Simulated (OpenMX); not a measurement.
The system is TlCl.

```
Tl Cl
1.0
     3.83400    0.00000    0.00000
     0.00000    3.83400    0.00000
     0.00000    0.00000    3.83400
Tl Cl
1 1
Cartesian
  0.0000 0.0000 0.0000
  1.9170 1.9170 1.9170
```

Base run:

| Quantity | Value |
| --- | --- |
| Program | OpenMX 3.8.5 |
| Functional | LDA |
| Potentials or basis | OpenMX 2013 LDA set, Tl8.0-s3p2d2f1, Cl7.0-s2p2d1f1, grid cutoff 500 Ry |
| k mesh | 7 × 7 × 7 |
| Occupations | fermi-dirac, width 0.05 eV |
| Spin | no spin polarisation |

Its results: pressure -2.8 GPa.

**Question.** The run is repeated on the same cell with these changes: functional from LDA to PBE; potentials or basis from OpenMX 2013 LDA set, Tl8.0-s3p2d2f1, Cl7.0-s2p2d1f1, grid cutoff 500 Ry to OpenMX 2013 PBE set, Tl8.0-s3p2d2f2, Cl7.0-s3p2d2f1, grid cutoff 500 Ry. What comes out?

**Answer.** Pressure 1.5 GPa.

Caveats: the basis of atomic orbitals isn't converged, which shifts pressures, moduli and gaps.

Wall-clock times with 2 atoms in the input: PBE band structure, 2.4 min on one thread of Arm Neoverse V2; LDA band structure, 4 min on one thread of Intel Xeon Platinum 8259CL (Skylake/Cascade Lake). Each time covers all that its run computed. The hosts were shared with other jobs.
